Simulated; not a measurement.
# Te2Mo, space group P-6m2: a test of the smearing width

Run with the Python package of the program (0.2.0).

The script, `smear_te2mo.py`:
```python
"""How the energy of Te2Mo depends on the smearing."""

import dft as az
import numpy as np
import pandas as pd


def main() -> None:
    vectors = np.array([
        [3.560233, 0.0, 0.0],
        [-1.780116, 3.083252, 0.0],
        [0.0, 0.0, 17.524058],
    ])
    structure = (
        az.Lattice.of(vectors)
        .atom("Te", (1 / 3, 2 / 3, 0.897855))
        .atom("Te", (1 / 3, 2 / 3, 0.102145))
        .atom("Mo", (0.0, 0.0, 0.0))
    )

    job = (
        structure.calculation()
        .basis(470)
        .functional("PBEsol")
        .kpoints(mesh=(9, 9, 2))
        .pseudopotentials("paw")
        .charge(1)
        .scf(max_iterations=75)
        .stress()
    )

    rows = []
    for value in [0.5, 0.3, 0.2, 0.1]:
        summary = job.occupations("gaussian", width=value).run(threads=1).report
        rows.append((value, summary["free_energy_ev"] / len(summary["lattice"]["sites"]), summary["n_iterations"], sum(summary["stress_gpa"][i][i] for i in range(3)) / 3, summary["n_kpoints"]))

    table = pd.DataFrame(rows, columns=["width (eV)", "F/atom (eV)", "iterations", "P (GPa)", "k-points"])
    print(table.round(5).to_string(index=False))

    # the last row is the reference
    for row in rows[:-1]:
        shift = 1000 * (row[1] - rows[-1][1])
        print(f"{row[0]}: {shift:+.2f} meV/atom" + ("  (within 2 meV)" if abs(shift) < 2 else ""))


if __name__ == "__main__":
    main()
```

```console
$ python smear_te2mo.py
 width (eV)  F/atom (eV)  iterations  P (GPa)  k-points
        0.5  -6233.13909           9 -0.37646        24
        0.3  -6233.09513          10 -0.40571        24
        0.2  -6233.07743          10 -0.41065        24
        0.1  -6233.06466          10 -0.38013        24
0.5: -74.43 meV/atom
0.3: -30.47 meV/atom
0.2: -12.77 meV/atom
```

Caveats:
- The input holds a mistake (the net charge is wrong for this system), so what it prints is no property of Te2Mo.
- The cell holds an odd number of electrons and is run without spin, so a magnetic state may lie lower.
- The cell holds layers, chains or clusters in vacuum, no bulk phase; its stress is averaged over the vacuum too and scales with the cell's height.
- The free energy holds a sizeable smearing term, which stands for no physical temperature.
- The narrowest width needs the finest mesh, so the last row is no converged reference.
- Pressure is positive in compression.
- Points of the mesh across the vacuum add cost only.
- This cell is a computed structure, which may not be the phase found in nature.
- By the engine's processor time: 57 s on 1 thread of Intel(R) Xeon(R) Processor @ 2.30GHz, with other jobs on the host, peak memory 0.67 GiB.
